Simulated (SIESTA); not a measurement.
**BaF2 under changes of volume**

One of the cells (17.812 Å³/atom); the others are scaled copies at fixed shape and fractional positions:

```
Ba F
1.0
     4.45539    0.00000    0.00000
    -2.22770    3.85848    0.00000
     0.00000    0.00000    6.21667
Ba F
2 4
Direct
  0.66667 0.33333 0.75000
  0.33333 0.66667 0.25000
  0.33333 0.66667 0.75000
  0.66667 0.33333 0.25000
  0.00000 0.00000 0.00000
  0.00000 0.00000 0.50000
```

The cell comes from a database or a generator and needn't be the stable form of this composition.

- Program: SIESTA 5.4.2
- Functional: LDA
- Potentials or basis: PseudoDojo 0.4 standard (LDA files)
- Basis: DZP (energy shift 0.003 Ry; two zetas on semicore shells; d shell added on Ba)
- Grid cutoff: 800 Ry
- Energy shift: 0.003 Ry
- k mesh: 5 × 5 × 4
- Occupations: fermi-dirac, width 0.05 eV
- Spin: no spin polarisation

| volume (Å³/atom) | energy over the lowest point (meV/atom) | pressure (GPa) | gap on the mesh (eV) |
| --- | --- | --- | --- |
| 16.743 | 0.00 | -4.2 | 5.87 |
| 17.099 | 10.89 | -5.6 | 5.74 |
| 17.456 | 24.60 | -6.7 | 5.62 |
| 17.812 | ? | ? | ? |
| 18.168 | 58.90 | -8.6 | 5.38 |
| 18.524 | 78.90 | -9.4 | 5.27 |
| 18.881 | 100.46 | -10.0 | 5.16 |

Q: What does the run at 17.812 Å³/atom give?

A: Energy over the lowest point 40.70 meV/atom; pressure -7.7 GPa; gap on the mesh 5.50 eV.

Worked out: A Birch-Murnaghan fit of order 3 (a polynomial in V^(-2/3)) to the other rows has no minimum within the range. It gives 40.71 meV/atom at 17.812 Å³/atom, against the run's 40.70, and -dE/dV = -7.7 GPa, against -7.7. A straight line through the other rows of the gap, of slope -5.91 eV per unit of ln V (its deformation potential), gives 5.50 eV, against the run's 5.50.

Energies are extrapolated to zero smearing.

Caveats: this set's barium file shifts pressures by up to 1 GPa against other sets; spin-orbit coupling is left out, which moves the levels of the heavy elements; the basis of atomic orbitals isn't converged, which shifts pressures, moduli and gaps; an odd mesh through Γ misses points on the zone boundary, where band edges often lie (some runs).

Run times: 7 timed runs behind this (LDA single point; inputs of 6 atoms) took 55 to 66 s of wall time each (median 59 s), on one thread of Intel Xeon 6975P-C (Granite Rapids). Launch command of the longest: `siesta < BaF2.fdf > BaF2.out 2>&1`. The hosts were shared with other jobs.
